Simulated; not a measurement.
**MgF2 — electric field gradients**

The cell is a Materials Project structure (computed, not necessarily an observed phase), atoms as given.

Space group Pnnm (No. 58); a = 4.6440, b = 4.7350, c = 3.0923 Å.

```csv
site,Wyckoff,site symmetry,x,y,z
Mg,2a,..2/m,0.5000,0.5000,0.5000
F,4g,..m,0.7858,0.1798,0.5000
```

One atom of each set is listed.

Method: Kohn–Sham DFT, PBE, plane waves and PAW, scalar-relativistic, 420 eV cutoff, Γ-centred 4×4×6 k-points, Fermi–Dirac smearing 0.02 eV.

Conventions: |V_zz| ≥ |V_yy| ≥ |V_xx|, η = (V_xx − V_yy)/V_zz, C_Q = eQV_zz/h.

²⁵Mg: I = 5/2, Q = 199.4 mb. Nuclear quadrupole moments: year-2017 set (Pyykkö).

```json
{"site": "Mg", "atoms": "2", "first shell": "6 F at 2.02–2.03 Å", "V_zz (10²¹ V/m²)": "0.66", "η": "0.38", "C_Q (MHz)": "3.17"}
{"site": "F", "atoms": "4", "first shell": "3 Mg at 2.02–2.03 Å", "V_zz (10²¹ V/m²)": "-5.17", "η": "0.37", "C_Q (MHz)": "–"}
```

At F V_zz stands upright on the plane through its three neighbours (within 1°).

F has no stable isotope with a ground-state quadrupole moment in the table, so no C_Q is given.

The run took 4.8 s of wall time (4.8 s of CPU time) and 0.36 GiB at its peak, on 1 thread of Arm Neoverse V2 (aarch64; 8 cores open to the job, memory cap 3.0 GiB, no GPU), a shared host with a load of 0.5 a core.
